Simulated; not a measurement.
# LiTaO3: the cell at several levels of theory, part 2 of 2

The system is LiTaO3, LiNbO3 type, a generated structure that needn't be the ground state.

Plane waves. The steps go on from the part before.

## (3) Relaxing with r2SCAN

The cell of step 2 is the starting point.

input.yaml reads:

```yaml
crystal:
  lattice:
    - [2.5958688224, 1.4987255634, 4.6409180291]
    - [-2.5958688224, 1.4987255634, 4.6409180291]
    - [0.0, -2.9974511267, 4.6409180292]
  atoms:
    - { symbol: Li, position: [0.7786927763, 0.7786927763, 0.7786927763] }
    - { symbol: Li, position: [0.2786927763, 0.2786927763, 0.2786927763] }
    - { symbol: Ta, position: [0.4965687743, 0.4965687743, 0.4965687743] }
    - { symbol: Ta, position: [0.9965687743, 0.9965687743, -0.0034312257] }
    - { symbol: O, position: [0.6151383167, 0.2229325813, 0.8586675513] }
    - { symbol: O, position: [0.8586675513, 0.6151383167, 0.2229325813] }
    - { symbol: O, position: [0.1151383167, 0.3586675513, 0.7229325813] }
    - { symbol: O, position: [0.2229325813, 0.8586675513, 0.6151383167] }
    - { symbol: O, position: [0.7229325813, 0.1151383167, 0.3586675513] }
    - { symbol: O, position: [0.3586675513, 0.7229325813, 0.1151383167] }
kpoints:
  mp_grid: { grid: [6, 6, 6] }
hamiltonian:
  xc: r2scan
scf:
  occupations: { method: fermi_dirac, width: 0.02 }
relax:
  f_tol: 0.005
  cell: {}
output:
  write_density: true
  write_potential: true
  elf: true
  volumetric_format: npy
```

Started as:

```bash
$ dft run input.yaml --threads 2 --pin off --max-ram 20275MiB --backend cpu --events-out ev --progress --plain --runs-dir out
```

What it wrote:

```text
Engine: dft, x86_64-unknown-linux-gnu
Pseudopotentials: kind: paw
Pseudopotential: Li, paw, valence charge 3, recommended cutoff 500 eV (meta_gga), Li.paw
Pseudopotential: Ta, paw, valence charge 13, recommended cutoff 500 eV (meta_gga), Ta.paw
Pseudopotential: O, paw, valence charge 6, recommended cutoff 500 eV (meta_gga), O.paw
Functional definition: r2SCAN
  parameter k0 = 0.174
  parameter k1 = 0.065
  parameter a1 = 4.9479
  exchange = r2scan_x(k0 = k0, k1 = k1, a1 = a1)
  correlation = r2scan_c
Crystal: 10 atoms, lattice volume = 108.333 Å³
Basis set: ecut = 500 eV, 2783 PW (Γ), exchange–correlation on 180×180×180 points (64 copies of the dense FFT grid, shifted against one another)
Bands: 44, of which v1, the nominal top of the filled ones, is band 34 counted from 1 (33 counted from 0)
Symmetry: 6 space group operations
Space group: R3c (ITA 161), of the structure as read, at distance tolerance 4.8e-5 Å
k-points: 32 of 216 (time reversal used)
Non-local potential: Li, projectors of the file, l = 0: 3, l = 1: 2, l = 2: 1
Non-local potential: Ta, projectors of the file, l = 0: 3, l = 1: 2, l = 2: 2, l = 3: 1
Non-local potential: O, projectors of the file, l = 0: 2, l = 1: 2, l = 2: 1
PAW form: soft (Blöchl's): semilocal exchange-correlation on the pseudo side does not see the compensation charge
PAW frozen core: Ta, regenerated for the run's functional (the file was generated under x = pbe(κ = 0.804, μ = 0.2195149727645171), c = pbe(β = 0.06672455060314922))
PAW frozen core: O, regenerated for the run's functional (the file was generated under x = pbe(κ = 0.804, μ = 0.2195149727645171), c = pbe(β = 0.06672455060314922))
PAW one-centre angular grid: Li, 302 points (default); XC on 327 of its mesh's 2665 points in the sphere
PAW one-centre angular grid: Ta, 590 points (default); XC on 160 Gauss nodes
PAW one-centre angular grid: O, 302 points (default); XC on 160 Gauss nodes
Initial density: superposition of atomic densities (neutral atoms: chi_scale 0, normalization atom), corrected by the library's trained network
Initial wavefunctions: pseudopotential atomic-orbital guess
Functional: x = r2scan, c = r2scan; τ floored in thin density (d = 2e-4 eV/Å³)
SCF iter   1: F=—  HF=-23724.085512 eV  |F-HF|=—  |Δ(HF+E_count)|=         —  Δρ=1.01e-2  dr2=1.30e-1  dr2_τ=5.05e-1  ethr=1.77e-3  ⟨swp⟩=6.2  Hψ=6010  notcnv=0  defer=3
preconditioner: auto → Resta (q_TF=auto, 2.525 Å⁻¹)  ε∞=4.5  [insulator: Δε(μ)=4.440 eV  Ē_g=13.283 eV  σ=0.020 eV  W_gap=1.00  n_scr=26 (ndim 8)  ℏωp=24.7 eV  f_vac=0.020  D(μ)=0.00/eV (n_scr^D=0)  ε∞_Penn≈4.5]
SCF iter   2: F=—  HF=-23724.215362 eV  |F-HF|=—  |Δ(HF+E_count)|=   1.30e-1  Δρ=5.29e-3  dr2=1.17e-2  dr2_τ=6.69e-3  ethr=1.91e-4  ⟨swp⟩=2.2  Hψ=2646  notcnv=0  defer=113
SCF iter   3: F=—  HF=-23724.216585 eV  |F-HF|=—  |Δ(HF+E_count)|=   1.22e-3  Δρ=2.20e-3  dr2=2.99e-3  dr2_τ=3.57e-4  ethr=1.72e-5  ⟨swp⟩=2.0  Hψ=1496  notcnv=0  defer=113
SCF iter   4: F=—  HF=-23724.216716 eV  |F-HF|=—  |Δ(HF+E_count)|=   1.30e-4  Δρ=2.37e-4  dr2=3.87e-5  dr2_τ=7.26e-6  ethr=4.40e-6  ⟨swp⟩=2.9  Hψ=2206  notcnv=0  defer=113
SCF iter   5: F=—  HF=-23724.216906 eV  |F-HF|=—  |Δ(HF+E_count)|=   1.91e-4  Δρ=6.62e-5  dr2=5.84e-6  dr2_τ=2.68e-7  ethr=5.69e-8  ⟨swp⟩=2.9  Hψ=2741  notcnv=0  defer=113
SCF iter   6: F=—  HF=-23724.216907 eV  |F-HF|=—  |Δ(HF+E_count)|=   3.76e-7  Δρ=1.59e-5  dr2=2.85e-7  dr2_τ=2.41e-8  ethr=8.59e-9  ⟨swp⟩=2.0  Hψ=2012  notcnv=0  defer=113
SCF iter   7: F=-23724.216907 eV  HF=-23724.216907 eV  |F-HF|=6.62e-9  |Δ(HF+E_count)|=   2.17e-8  Δρ=4.50e-6  dr2=2.42e-8  dr2_τ=6.85e-10  ethr=1.47e-10  ⟨swp⟩=8.6  Hψ=8232  notcnv=0
SCF 1 converged in 7 iterations: F = -23724.216907 eV  dr2 = 2.42e-8
relax step   1: F+E_penalty+E_count = -23724.21690671 eV  Δ(F+E_penalty+E_count) = +0.000e0 eV  max|allowed force component| = 1.742e-1 eV/Å  Δτ_max = 0.0000 Å  P = -5.348 GPa  Ω = 108.333 Å³  (7 SCF iters, dr2 threshold 1.00e-7 eV, accepted)
Crystal: 10 atoms, lattice volume = 105.593 Å³
Basis set: ecut = 500 eV, 2669 PW (Γ), exchange–correlation on 180×180×180 points (64 copies of the dense FFT grid, shifted against one another)
Initial density: handed on by an earlier stage of this run
Initial wavefunctions: those handed on with the density
iter 1 solved again at ethr=1.92e-5 eV; its pass at ethr=3.10e-3 eV (dr2=1.31e-2 eV) is discarded
SCF iter   1: F=—  HF=-23724.233442 eV  |F-HF|=—  |Δ(HF+E_count)|=         —  Δρ=3.71e-3  dr2=1.28e-2  dr2_τ=4.69e-2  ethr=1.92e-5  ⟨swp⟩=3.2  Hψ=6336  notcnv=0
preconditioner: auto → Resta (q_TF=auto, 2.535 Å⁻¹)  ε∞=4.5  [insulator: Δε(μ)=4.346 eV  Ē_g=13.379 eV  σ=0.020 eV  W_gap=1.00  n_scr=26 (ndim 8)  ℏωp=25.0 eV  f_vac=0.018  D(μ)=0.00/eV (n_scr^D=0)  ε∞_Penn≈4.5]
SCF iter   2: F=—  HF=-23724.261403 eV  |F-HF|=—  |Δ(HF+E_count)|=   2.80e-2  Δρ=1.65e-3  dr2=2.78e-3  dr2_τ=1.58e-4  ethr=1.88e-5  ⟨swp⟩=3.1  Hψ=2570  notcnv=0
SCF iter   3: F=—  HF=-23724.261087 eV  |F-HF|=—  |Δ(HF+E_count)|=   3.16e-4  Δρ=4.88e-4  dr2=2.27e-4  dr2_τ=1.98e-5  ethr=4.09e-6  ⟨swp⟩=2.1  Hψ=2316  notcnv=0
SCF iter   4: F=—  HF=-23724.261284 eV  |F-HF|=—  |Δ(HF+E_count)|=   1.97e-4  Δρ=4.42e-4  dr2=2.09e-4  dr2_τ=3.14e-5  ethr=3.34e-7  ⟨swp⟩=2.0  Hψ=2183  notcnv=0
SCF iter   5: F=—  HF=-23724.261236 eV  |F-HF|=—  |Δ(HF+E_count)|=   4.75e-5  Δρ=6.47e-5  dr2=5.27e-6  dr2_τ=2.82e-7  ethr=3.08e-7  ⟨swp⟩=2.0  Hψ=1986  notcnv=0
SCF iter   6: F=-23724.261238 eV  HF=-23724.261238 eV  |F-HF|=4.91e-9  |Δ(HF+E_count)|=   1.40e-6  Δρ=1.31e-5  dr2=2.00e-7  dr2_τ=1.25e-8  ethr=1.47e-9  ⟨swp⟩=9.5  Hψ=9645  notcnv=0
SCF 2 converged in 6 iterations: F = -23724.261238 eV  dr2 = 2.00e-7
  Residual-converged pass: ⟨swp⟩=1.0  Hψ=1536  notcnv=0  max |occ|·‖R‖ = 7.0e-9 eV (tolerance 1.0e-8 eV)  dr2=2.00e-7  dr2_τ=1.25e-8  dr2_onsite=5.67e-9  max |Δocc| = 0.0e0
relax step   2: F+E_penalty+E_count = -23724.26123777 eV  Δ(F+E_penalty+E_count) = -4.433e-2 eV  max|allowed force component| = 9.219e-2 eV/Å  Δτ_max = 0.0026 Å  P = +0.363 GPa  Ω = 105.593 Å³  energy of the carried Pulay correction = +1.328e-3 eV  (6 SCF iters, dr2 threshold 1.00e-6 eV, accepted)
Crystal: 10 atoms, lattice volume = 105.458 Å³
Basis set: ecut = 500 eV, 2657 PW (Γ), exchange–correlation on 180×180×180 points (64 copies of the dense FFT grid, shifted against one another)
iter 1 solved again at ethr=9.72e-7 eV; its pass at ethr=3.10e-3 eV (dr2=6.61e-4 eV) is discarded
SCF iter   1: F=—  HF=-23724.264773 eV  |F-HF|=—  |Δ(HF+E_count)|=         —  Δρ=8.61e-4  dr2=7.05e-4  dr2_τ=1.65e-2  ethr=9.72e-7  ⟨swp⟩=2.7  Hψ=6343  notcnv=0
preconditioner: auto → Resta (q_TF=auto, 2.536 Å⁻¹)  ε∞=4.5  [insulator: Δε(μ)=4.357 eV  Ē_g=13.363 eV  σ=0.020 eV  W_gap=1.00  n_scr=26 (ndim 8)  ℏωp=25.1 eV  f_vac=0.020  D(μ)=0.00/eV (n_scr^D=0)  ε∞_Penn≈4.5]
SCF iter   2: F=—  HF=-23724.264709 eV  |F-HF|=—  |Δ(HF+E_count)|=   6.44e-5  Δρ=5.04e-4  dr2=2.55e-4  dr2_τ=1.99e-5  ethr=9.72e-7  ⟨swp⟩=2.0  Hψ=2752  notcnv=0
SCF iter   3: F=—  HF=-23724.264690 eV  |F-HF|=—  |Δ(HF+E_count)|=   1.93e-5  Δρ=2.52e-4  dr2=4.86e-5  dr2_τ=1.28e-5  ethr=3.75e-7  ⟨swp⟩=2.0  Hψ=1984  notcnv=0
SCF iter   4: F=—  HF=-23724.264689 eV  |F-HF|=—  |Δ(HF+E_count)|=   5.41e-7  Δρ=7.68e-5  dr2=3.70e-6  dr2_τ=6.12e-7  ethr=7.15e-8  ⟨swp⟩=2.1  Hψ=2001  notcnv=0
SCF iter   5: F=-23724.264692 eV  HF=-23724.264691 eV  |F-HF|=1.50e-7  |Δ(HF+E_count)|=   2.23e-6  Δρ=3.42e-5  dr2=8.66e-7  dr2_τ=8.79e-8  ethr=1.47e-9  ⟨swp⟩=9.1  Hψ=9050  notcnv=0
SCF 3 converged in 5 iterations: F = -23724.264692 eV  dr2 = 8.66e-7
relax step   3: F+E_penalty+E_count = -23724.26469156 eV  Δ(F+E_penalty+E_count) = -3.454e-3 eV  max|allowed force component| = 4.216e-2 eV/Å  Δτ_max = 0.0078 Å  P = -0.007 GPa  Ω = 105.458 Å³  energy of the carried Pulay correction = +1.394e-3 eV  (5 SCF iters, dr2 threshold 1.00e-6 eV, accepted)
[... 10 lines left out ...]
relax step   4: F+E_penalty+E_count = -23724.26582257 eV  Δ(F+E_penalty+E_count) = -1.131e-3 eV  max|allowed force component| = 1.643e-2 eV/Å  Δτ_max = 0.0106 Å  P = -0.101 GPa  Ω = 105.090 Å³  energy of the carried Pulay correction = +1.575e-3 eV  (6 SCF iters, dr2 threshold 1.11e-7 eV, accepted)
[... 9 lines left out ...]
relax step   5: F+E_penalty+E_count = -23724.26599226 eV  Δ(F+E_penalty+E_count) = -1.697e-4 eV  max|allowed force component| = 6.121e-3 eV/Å  Δτ_max = 0.0019 Å  P = +0.026 GPa  Ω = 105.078 Å³  energy of the carried Pulay correction = +1.581e-3 eV  (5 SCF iters, dr2 threshold 1.03e-7 eV, accepted)
[... 9 lines left out ...]
relax step   6: F+E_penalty+E_count = -23724.26599397 eV  Δ(F+E_penalty+E_count) = -1.716e-6 eV  max|allowed force component| = 2.004e-3 eV/Å  Δτ_max = 0.0005 Å  P = -0.001 GPa  Ω = 105.108 Å³  energy of the carried Pulay correction = +1.566e-3 eV  (5 SCF iters, dr2 threshold 7.41e-9 eV, accepted)
Basis set: ecut = 500 eV, 2657 PW (Γ), exchange–correlation on 160×160×160 points (64 copies of the dense FFT grid, shifted against one another)
Initial wavefunctions: pseudopotential atomic-orbital guess (no wavefunctions were taken with the density)
iter 1 solved again at ethr=2.53e-8 eV; its pass at ethr=3.10e-3 eV (dr2=1.72e-5 eV) is discarded
SCF iter   1: F=—  HF=-23724.264289 eV  |F-HF|=—  |Δ(HF+E_count)|=         —  Δρ=9.68e-5  dr2=9.42e-7  dr2_τ=4.65e-6  ethr=2.53e-8  ⟨swp⟩=3.1  Hψ=10310  notcnv=0
preconditioner: auto → Resta (q_TF=auto, 2.537 Å⁻¹)  ε∞=4.5  [insulator: Δε(μ)=4.361 eV  Ē_g=13.356 eV  σ=0.020 eV  W_gap=1.00  n_scr=26 (ndim 8)  ℏωp=25.1 eV  f_vac=0.019  D(μ)=0.00/eV (n_scr^D=0)  ε∞_Penn≈4.5]
SCF iter   2: F=—  HF=-23724.264286 eV  |F-HF|=—  |Δ(HF+E_count)|=   2.66e-6  Δρ=5.06e-5  dr2=2.83e-7  dr2_τ=3.23e-7  ethr=1.39e-9  ⟨swp⟩=2.2  Hψ=1941  notcnv=0
SCF iter   3: F=—  HF=-23724.264287 eV  |F-HF|=—  |Δ(HF+E_count)|=   5.08e-7  Δρ=1.10e-5  dr2=8.99e-8  dr2_τ=2.05e-8  ethr=4.17e-10  ⟨swp⟩=2.0  Hψ=2176  notcnv=0
SCF iter   4: F=—  HF=-23724.264287 eV  |F-HF|=—  |Δ(HF+E_count)|=   1.81e-8  Δρ=1.67e-6  dr2=2.30e-9  dr2_τ=2.40e-10  ethr=1.32e-10  ⟨swp⟩=2.2  Hψ=2014  notcnv=0
SCF iter   5: F=—  HF=-23724.264287 eV  |F-HF|=—  |Δ(HF+E_count)|=  3.02e-10  Δρ=5.13e-7  dr2=2.09e-10  dr2_τ=3.12e-11  ethr=3.38e-12  ⟨swp⟩=2.0  Hψ=2065  notcnv=0
SCF iter   6: F=-23724.264287 eV  HF=-23724.264287 eV  |F-HF|=7.28e-12  |Δ(HF+E_count)|=  4.37e-11  Δρ=6.80e-8  dr2=4.29e-12  dr2_τ=1.51e-13  ethr=1.00e-12  ⟨swp⟩=6.5  Hψ=6312  notcnv=0
SCF 7 converged in 6 iterations: F = -23724.264287 eV  dr2 = 4.29e-12
relax step   7: F+E_penalty+E_count = -23724.26428690 eV  Δ(F+E_penalty+E_count) = +1.707e-3 eV  max|allowed force component| = 1.775e-3 eV/Å  Δτ_max = 0.0000 Å  P = +0.014 GPa  Ω = 105.108 Å³  stress off target by 1.82e-2 GPa  SCF on the basis re-selected at this cell (its energy is not comparable with the rows above)  (6 SCF iters)
basis re-selected at this cell: Δ(F+E_penalty+E_count) = +1.707e-3 eV, ΔP = +0.015 GPa vs the last step (what re-selecting the basis moved, of the pressure what is left beyond the Pulay correction that the steps carried, after the strain that the cell walked since its last selection, with what the two solves' SCF thresholds leave and, on support functions, any second-order correction that the steps lacked; it is no measure of the basis error at this ecutwfc). The dense FFT grid was sized anew with the basis: this SCF ran on 40×40×40 points, the steps before it on 45×45×45, so part of this shift can come from that change (see relax.cell in the input reference). This SCF's stress stands 1.82e-2 GPa from its target on what of the cell is left free (relax.cell.stress_tol is 5.00e-2 GPa) and its largest allowed force component is 1.77e-3 eV/Å (relax.f_tol is 5.00e-3 eV/Å): within both
SCF converged after 6 iterations
Free energy (F): -23724.264287 eV
Harris-Foulkes:  -23724.264287 eV  (|F-HF|=7.28e-12)
Internal energy: -23724.264287 eV  (E = F + TS)
E sigma→0 (E₀):  -23724.264287 eV
Fermi energy:    9.530188 eV
--- Per-component energies (eV) ---
  E_band       = -651.300789
  E_kinetic    = 1834.117939
  E_local      = -3973.375544  (includes V_loc(G=0)·N_el)
  E_nonlocal   = 246.617980
  E_hartree    = 1390.860124
  E_xc         = -871.669684
  E_vxc        = -1109.716406  (∫ρ·V_xc dr)
  E_paw        = -17850.583949  (= ΣΔE_a)
  E_vpaw       = -495.702261  (= ΣTr[D̂ρ^β])
  E_aug_tail   = 0.006318  (compensation charges beyond the density's cutoff)
  E_vtau       = 65.030852  (kinetic-family band-sum trace: ∫τ·v_τ [+ j·A + Jᵃ·Aᵃ] dr)
  E_ewald      = -4498.533264
  E_core_change = -1.704206  (= ΣΔE_core)
  E_smearing   = -0.000000  (= −TS)
  E_closure    = -0.000000  (closes the sum)
  Σ components = -23724.264287   (vs F -23724.264287, Δ=0.00e0)
--- Forces (eV/Å), atoms counted from 1 ---
  atom   1  Li    -0.00000000    -0.00000000    -0.00012629
  atom   2  Li     0.00000000    -0.00000000    -0.00012629
  atom   3  Ta     0.00000000     0.00000000     0.00177195
  atom   4  Ta    -0.00000000     0.00000000     0.00177195
  atom   5  O     -0.00071543     0.00004574    -0.00055318
  atom   6  O      0.00031811    -0.00064245    -0.00055318
  atom   7  O     -0.00031811    -0.00064245    -0.00055318
  atom   8  O      0.00039733     0.00059671    -0.00055318
  atom   9  O      0.00071543     0.00004574    -0.00055318
  atom  10  O     -0.00039733     0.00059671    -0.00055318
  max |Σ_I F_I| component: 2.78e-5 eV/Å
--- Stress (GPa, compression-positive) ---
        0.011930      -0.000000       0.000000
       -0.000000       0.011930       0.000000
        0.000000       0.000000       0.018189
  P = ⅓ Tr σ = 0.0140 GPa (0.140 kbar)
--- Band table (eV; the first three rows and the last of 32) ---
  k-point 0: bands = ["-61.3227", "-61.3177", "-36.4012", "-36.3983", "-27.3033", "-27.3033", "-27.2757", "-27.1760", "-27.1760", "-27.1264", "-11.0376", "-10.1815", "-10.1815", "-9.1876", "-9.0268", "-9.0268", "2.5615", "2.5615", "2.5909", "3.0017", "3.0017", "3.3262", "4.9917", "4.9917", "5.1606", "5.9936", "6.5473", "6.6683", "6.6683", "6.8330", "6.8330", "6.9739", "7.3222", "7.3222", "11.7032", "11.7032", "12.0415", "13.7084", "13.7084", "14.2758", "15.1380", "16.8167", "16.8167", "18.6136"]
  k-point 1: bands = ["-61.3224", "-61.3180", "-36.4010", "-36.3985", "-27.2961", "-27.2951", "-27.2653", "-27.1855", "-27.1849", "-27.1363", "-10.9187", "-10.1199", "-10.1161", "-9.2756", "-9.1535", "-9.1182", "2.5843", "2.6906", "2.8155", "3.1033", "3.1960", "3.5040", "4.7191", "4.8775", "4.9292", "5.9546", "6.3454", "6.4420", "6.6117", "6.7598", "6.9531", "7.0216", "7.1874", "7.2572", "11.8306", "11.8452", "12.1842", "13.7350", "13.8216", "14.0645", "15.5388", "16.6995", "16.8554", "18.8802"]
  k-point 2: bands = ["-61.3214", "-61.3189", "-36.4005", "-36.3991", "-27.2750", "-27.2725", "-27.2377", "-27.2109", "-27.2089", "-27.1634", "-10.5871", "-9.9559", "-9.9356", "-9.5855", "-9.4054", "-9.3520", "2.8524", "2.9976", "3.1659", "3.5221", "3.6956", "3.9097", "4.1598", "4.4378", "4.5845", "5.4585", "5.6914", "5.8955", "6.7433", "6.8605", "6.9006", "6.9974", "7.1265", "7.2373", "12.0988", "12.2394", "12.6893", "13.4010", "13.7275", "13.7505", "16.4453", "16.7377", "17.2651", "18.8774"]
  k-point 31: bands = ["-61.3202", "-61.3202", "-36.3998", "-36.3998", "-27.2405", "-27.2405", "-27.2405", "-27.2405", "-27.2030", "-27.2030", "-10.1825", "-10.1825", "-9.6368", "-9.6368", "-9.6368", "-9.6368", "3.6191", "3.6191", "3.6191", "3.6191", "3.7688", "3.7688", "4.5963", "4.5963", "4.5963", "4.5963", "4.7223", "4.7223", "6.6124", "6.6124", "7.0464", "7.0464", "7.0464", "7.0464", "13.0757", "13.0757", "13.3422", "13.3422", "13.3422", "13.3422", "17.2639", "17.2639", "17.7961", "17.7961"]
--- Relaxed structure (6 steps of the walk, 6 accepted, 1 SCFs on fresh bases) ---
  F+E_penalty+E_count = -23724.26428690 eV   max|allowed force component| = 1.775e-3 eV/Å   (the final SCF, on the basis selected at the relaxed cell)
  cell:  # Å, volume = 105.1080 Å³
    - [2.5682678643916397, 1.482790142925254, 4.600071034131624]
    - [-2.5682678643916397, 1.482790142925254, 4.600071034131624]
    - [-3.870558579912161e-18, -2.9655802856474818, 4.600071034197068]
  atoms:
    - { symbol: Li, position: [0.779515786617534, 0.779515786617534, 0.779515786617534] }
    - { symbol: Li, position: [0.2795157866175339, 0.2795157866175339, 0.27951578661753396] }
    - { symbol: Ta, position: [0.4964691507386131, 0.4964691507386131, 0.49646915073861314] }
    - { symbol: Ta, position: [0.996469150738613, 0.996469150738613, -0.0035308492613868037] }
    - { symbol: O, position: [0.6124853146908639, 0.22167376096004865, 0.8618559868929405] }
    - { symbol: O, position: [0.8618559868929405, 0.612485314690864, 0.22167376096004882] }
    - { symbol: O, position: [0.11248531469086387, 0.36185598689294024, 0.7216737609600489] }
    - { symbol: O, position: [0.2216737609600487, 0.8618559868929405, 0.6124853146908641] }
    - { symbol: O, position: [0.7216737609600488, 0.11248531469086398, 0.36185598689294024] }
    - { symbol: O, position: [0.36185598689294024, 0.7216737609600488, 0.11248531469086404] }
```

Wall time 59 s (2 threads of AMD EPYC 7R13 (Zen 3), shared host); peak memory 1.1 GiB.

Step by step:

```
step  energy change (meV/atom)  largest force (eV/Å)  pressure (GPa)  volume (Å³/atom)
   1                       0.0                0.1742           -5.35            10.833
   2                      -4.4                0.0922            0.36            10.559
   3                      -4.8                0.0422           -0.01            10.546
   4                      -4.9                0.0164           -0.10            10.509
   5                      -4.9                0.0061            0.03            10.508
   6                      -4.9                0.0020            0.00            10.511
   7                      -4.7                0.0018            0.01            10.511
```

Step 7 solves the same cell on a plane-wave basis chosen anew, so the energy can jump there without a move.

The table lists every geometry solved, with passes on a fresh basis, whose energies don't compare exactly with the rows above.

|  | before | after | change |
| --- | --- | --- | --- |
| a (Å) | 5.192 | 5.137 | -1.06 % |
| c (Å) | 13.923 | 13.800 | -0.88 % |
| volume (Å³/atom) | 10.833 | 10.511 | -2.98 % |
| shortest distance (Å) | 1.923 | 1.911 | -0.62 % |
| space group | R3c | R3c | same |

## (4) All levels compared

What follows sums up all 2 parts.

| level | a (Å) | c (Å) | volume (Å³/atom) | space group | SCF geometries |
| --- | --- | --- | --- | --- | --- |
| PBE | 5.192 | 13.923 | 10.833 | R3c | 13 |
| r2SCAN | 5.137 | 13.800 | 10.511 | R3c | 7 |

The first relaxation changed the volume by -4.6 % from the start. The volume runs from r2SCAN (least) to PBE (most), a spread of 3.1 %, or 1.0 % in length if all axes shared it alike. A measured a is 5.1523 Å (300 K; powder; “Crystallographic and optical study of LiNb1 − xTaxO3”, 2017, pmc:5642313); the misses are PBE +0.8 %, r2SCAN -0.3 %. A measured c is 13.7768 Å (300 K; powder; “Crystallographic and optical study of LiNb1 − xTaxO3”, 2017, pmc:5642313); the misses are PBE +1.1 %, r2SCAN +0.2 %. The calculation is for a static lattice, without the thermal expansion and zero-point motion that a measured cell holds.
